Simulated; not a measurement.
Crystal: Ge.

```
CELL_PARAMETERS angstrom
-2.57449 2.57449 1.39741
2.57449 -2.57449 1.39741
2.57449 2.57449 -1.39741
ATOMIC_POSITIONS crystal
Ge 0.50000 0.50000 0.00000
Ge 0.25000 0.75000 0.50000
```

This isn't the form of Ge at room conditions, which is diamond.

Base run:

- Program: an electronic-structure code
- Functional: r2SCAN
- Potentials or basis: all-electron LAPW, scalar-relativistic
- Cutoff: 254 eV
- Density cutoff: 1018 eV
- Basis error allowed: 0.001 eV/atom
- k mesh: 11 × 11 × 11
- Occupations: fermi-dirac, width 0.05 eV
- Spin: no spin polarisation

Its results: pressure 0.6 GPa.

Problem. The run is repeated on the same cell with these changes: functional from r2SCAN to LDA. What comes out?

Solution. Pressure -2.4 GPa.

Not every run made on this cell is shown here.

Of two timed runs behind this (inputs of 2 atoms), the shorter needed 31 s of wall time and the longer 60 s, on one thread of Arm Neoverse V1 or Intel Xeon at 2.5 GHz (Skylake/Cascade Lake). The hosts were shared with other jobs. The program was a development build.
